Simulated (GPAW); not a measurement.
Runs of GPAW 26.7.0 on Ir. It takes space group P6_3/mmc (No. 194, hexagonal). The conventional cell has a = 2.751 Å, b = 2.751 Å, c = 4.462 Å, α = 90.00°, β = 90.00°, γ = 120.00°. Around Ir (site symmetry -6m2) lie 12 Ir at 2.74 to 2.75 Å. This isn't the form of Ir at room conditions, which is fcc.

```tsv
task	level	potentials or basis	cell	k mesh	optimizer	fmax	max steps	target pressure	convergence	gap on the mesh (eV)	pressure (GPa)
relaxation of cell and atoms	PBEsol	PAW data sets generated in the run's folder for this functional, pw	relaxed to 5 GPa	8 × 8 × 5	BFGS	0.02 eV/Å	60	5 GPa	density=1e-05 forces=0.0001	none	4.9
band structure	LDA	the program's PAW data sets (release 1.2.1) made for this functional, pw	as given	9 × 9 × 5	-	-	-	-	-	-	-19.8
single point	PBEsol	PAW data sets generated in the run's folder for this functional, pw	as given	11 × 11 × 6	-	-	-	-	-	none	-13.4
band structure	PBEsol	PAW data sets generated in the run's folder for this functional, pw	as given	9 × 9 × 5	-	-	-	-	-	-	(a)
relaxation of cell and atoms	PBEsol	PAW data sets generated in the run's folder for this functional, pw	relaxed to 30 GPa	8 × 8 × 5	BFGS	0.02 eV/Å	60	30 GPa	density=1e-05 forces=0.0001	none	30.0
```

Alike in all rows: no spin polarisation; cutoff (eV) 600; smearing fermi-dirac 0.05 eV.

Question: Estimate the missing entries.

Answer: (a) -13.6.

Caveats: the real-space grid changes only in steps as the cell moves (some runs); spin-orbit coupling is left out, which moves the levels of the heavy elements (some runs).

A k mesh can miss the band edges, and the runs leave out spin-orbit coupling on Ir.

A gap of «none» marks a metal or a gap under the smearing width.

Wall time of the runs with 2 atoms in the input: PBEsol single point, 44 s; LDA band structure, 47 s; PBEsol band structure, 57 s; PBEsol cell relaxation (2 runs), 75 to 87 s each. They ran on one thread of Arm Neoverse V1. Each time covers all that its run computed. The hosts were shared with other jobs, which can slow a run.
